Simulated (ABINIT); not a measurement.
Runs of ABINIT 10.8.3 (patched build) on TePt. The structure is trigonal, space group R-3m (No. 166). The conventional cell has a = 3.963 Å, b = 3.963 Å, c = 19.983 Å, α = 90.00°, β = 90.00°, γ = 120.00°. Pt (site symmetry 3m) is surrounded by 3 Te at 2.59 Å and 3 Pt at 2.72 Å. Te (site symmetry 3m) is surrounded by 3 Pt at 2.59 Å. 

```tsv
task	level	cell	cutoff (eV)	fine-grid cutoff	gap on the mesh (eV)	pressure (GPa)	largest force (eV/Å)
single point	PBEsol	as given	435	870.764 eV	none	1.5	0.43
band structure	AM05	as given	517	1034.03 eV	none	1.0	0.43
band structure	BLYP	as given	517	1034.03 eV	none	14.2	(b)
band structure	PBEsol	as given	517	1034.03 eV	none	(a)	0.43
single point	PBEsol	atoms moved at random, drawn with an rms of 0.05 Å	435	870.764 eV	none	2.6	1.20
band structure	LDA	as given	517	1034.03 eV	none	-1.0	0.43
```

Alike in all rows: potentials or basis JTH PAW PBE v2.0; no spin polarisation; k mesh 8 × 8 × 8; smearing fermi-dirac 0.05 eV.

**Question.** Fill in the values left out.

**Answer.** (a) 1.4; (b) 1.06.

Caveats: the PAW data sets were made with another functional, which shifts forces and pressure a little; spin-orbit coupling is left out, which moves the levels of the heavy elements (some runs); the atomic spheres overlap (some runs).

A k mesh can miss the band edges, and the runs leave out spin-orbit coupling on Pt, Te.

A gap of «none» marks a metal or a gap under the smearing width.

Wall-clock times with 4 atoms in the input: LDA band structure, 3.6 min; BLYP band structure, 3.6 min; AM05 band structure, 3.7 min; PBEsol band structure, 3.8 min; PBEsol single point (2 runs), 4 to 16 min each. They ran on one thread of AMD EPYC 9R45 (Zen 5) or Arm Neoverse V2. Launch command: `abinit run.abi > log 2>&1`. This isn't a like-for-like benchmark. The hosts were shared with other jobs, which can slow a run.
